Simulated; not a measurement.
Input of a run:

The input input.yaml:

```yaml
crystal:
  lattice:
    - [0.0, 2.8304, 2.8304]
    - [2.8304, 0.0, 2.8304]
    - [2.8304, 2.8304, 0.0]
  atoms:
    - { symbol: As, position: [0.75, 0.75, 0.75] }
    - { symbol: Al, position: [0.0, 0.0, 0.0] }
hamiltonian:
  xc: rpbe
  pseudopotentials: { kind: paw }
kpoints:
  mp_grid: { grid: [8, 8, 8] }
  band_path:
    path:
      - [[0.0, 0.0, 0.0], [0.5, 0.0, 0.5], [0.5, 0.25, 0.75], [0.375, 0.375, 0.75], [0.0, 0.0, 0.0], [0.5, 0.5, 0.5], [0.625, 0.25, 0.625], [0.5, 0.25, 0.75], [0.5, 0.5, 0.5], [0.375, 0.375, 0.75]]
      - [[0.625, 0.25, 0.625], [0.5, 0.0, 0.5]]
    npoints: 14
scf:
  occupations: { method: fermi_dirac, width: 0.05 }
  n_extra_bands: 6
output:
  forces: true
  stress: true
  eigenvalues: true
  fatbands: false
  write_density: true
  write_potential: true
  elf: true
  volumetric_format: npy
```

Potentials or basis: built-in PAW.

Launch:

```console
$ dft run input.yaml --threads 2 --pin off --max-ram 5632MiB --backend cpu --events-out ev --progress --plain --runs-dir out
```

(1) Predict the band gap on the k mesh.

(2) Estimate the pressure.

(3) Predict the band gap along the path.

## Answers

(1) 1.52 eV, indirect (least direct gap 2.19 eV).

(2) 4.2 GPa.

(3) 1.52 eV, indirect (least direct gap 2.19 eV).

Caveat: the PAW data sets come from PBE, with cores solved anew for the run's functional, which leaves a small shift of forces and pressure.

Cost: the RPBE band structure behind this (2 atoms in its input) took 7.3 s of wall time on 2 threads of Intel Xeon at 2.5 GHz (Skylake/Cascade Lake), with a peak memory of 0.36 GiB. The host was shared, and the program was a development build.
